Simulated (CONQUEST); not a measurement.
The system is HgS.

```xyz
4
Lattice="4.1378 0.0000 0.0000 0.0000 4.1378 0.0000 0.0000 0.0000 5.8517" Properties=species:S:1:pos:R:3 pbc="T T T"
Hg    0.0000    0.0000    0.0000
Hg    2.0689    2.0689    2.9259
S     0.0000    2.0689    1.4629
S     2.0689    0.0000    4.3888
```

Measurements of this composition are mostly on another form, of space group No. 152.

| Property | Result |
| --- | --- |
| Program | CONQUEST 1.3 |
| Task | single point |
| Functional | PBE |
| Potentials or basis | PseudoDojo NC PBE, DZP, grid cutoff 120 Ha |
| k mesh | 7 × 7 × 5 |
| Occupations | fermi-dirac, width 0.05 eV |
| Spin | no spin polarisation |

On this cell: pressure 5.2 GPa; largest force zero by symmetry; band gap on the k mesh none (metal or under the smearing width).

The same run follows on a disturbed copy (atoms moved at random, drawn with an rms of 0.05 Å):

```
CELL_PARAMETERS angstrom
4.13778 0.00000 0.00000
0.00000 4.13778 0.00000
0.00000 0.00000 5.85170
ATOMIC_POSITIONS crystal
Hg 0.49378 0.50311 0.50245
Hg 0.99378 0.00311 0.00245
S 0.00611 0.49929 0.24575
S 0.50611 0.99929 0.74575
```

What does the disturbed cell give?

The energy (extrapolated to zero smearing) moves by +4.2 meV/atom; pressure 5.3 GPa; largest force 0.246 eV/Å; band gap on the k mesh none (metal or under the smearing width).

Forces in eV/Å, atoms in the order of the input:
```
Hg   0.181 -0.074 -0.146
Hg   0.181 -0.074 -0.146
S   -0.179  0.079  0.148
S   -0.179  0.079  0.148
```

Caveats: the basis of atomic orbitals isn't converged, which shifts pressures, moduli and gaps; the box holds several primitive cells, so bands are folded and the points are those of the box's own zone (some runs).

Time and hardware: of two timed runs behind this (PBE single point), the shorter needed 24 s of wall time and the longer 29 s, on one thread of Intel Xeon 6975P-C (Granite Rapids) or Intel Xeon Platinum 8488C (Sapphire Rapids). Launch command: `Conquest`. The hosts were shared with other jobs, which can slow a run.
